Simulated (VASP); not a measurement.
Runs of VASP 6.6.1 on NbAgO3. All rows change the cell; the cell of one of them follows. The structure is tetragonal, space group P4/mmm (No. 123). The conventional cell has a = 4.024 Å, b = 4.024 Å, c = 4.044 Å, α = 90.00°, β = 90.00°, γ = 90.00°. Around Nb (site symmetry 4/mmm) lie 6 O at 2.01 to 2.02 Å. Ag (site symmetry 4/mmm) has 12 O at 2.85 Å as nearest neighbours. O (site symmetry mmm) is surrounded by 2 Nb at 2.01 Å. Around O (site symmetry 4/mmm) lie 2 Nb at 2.02 Å. The cell comes from a database or a generator and needn't be the stable form of this composition.

```csv
cell,further INCAR settings,gap on the mesh (eV),pressure (GPa)
"strain +0.0050 x Voigt [0, 1, 0, 0, 0, 0], atoms carried along",ALGO = Fast; EDIFF = 1e-07; NBANDS = 29,(b),-15.7
"strain -0.0050 x Voigt [0, 1, 0, 0, 0, 0], atoms carried along",ALGO = Fast; EDIFF = 1e-06; NBANDS = 29,1.29,-14.2
"strain -0.0100 x Voigt [0, 1, 0, 0, 0, 0], atoms carried along",ALGO = Fast; EDIFF = 1e-06; NBANDS = 29,1.29,-13.3
"strain +0.0175 x Voigt [0, 1, 0, 0, 0, 0], atoms carried along",ALGO = Fast; EDIFF = 1e-06; NBANDS = 29,1.25,(a)
```

Alike in all rows: task single point; level LDA; potentials or basis VASP PAW LDA potentials, release 64 (Nb_sv, Ag, O); no spin polarisation; k mesh 8 × 8 × 8; cutoff (eV) 520; smearing gaussian 0.05 eV.

Question: Fill in the values left out.

Answer: (a) -17.4; (b) 1.28.

Caveats: so large a pressure means that the cell lies far from this level's equilibrium, or that cutoff or potentials fall short (some runs).

A k mesh can miss the band edges, and the runs leave out spin-orbit coupling on Ag, Nb.

Timing: 4 timed runs behind this (LDA single point; inputs of 5 atoms) took 2.6 to 3.7 min of wall time each, on one MPI rank of Intel Xeon 6975P-C (Granite Rapids). Launch command: `mpirun -np 1 vasp_std > vasp.out`. The hosts were shared with other jobs, which can slow a run.
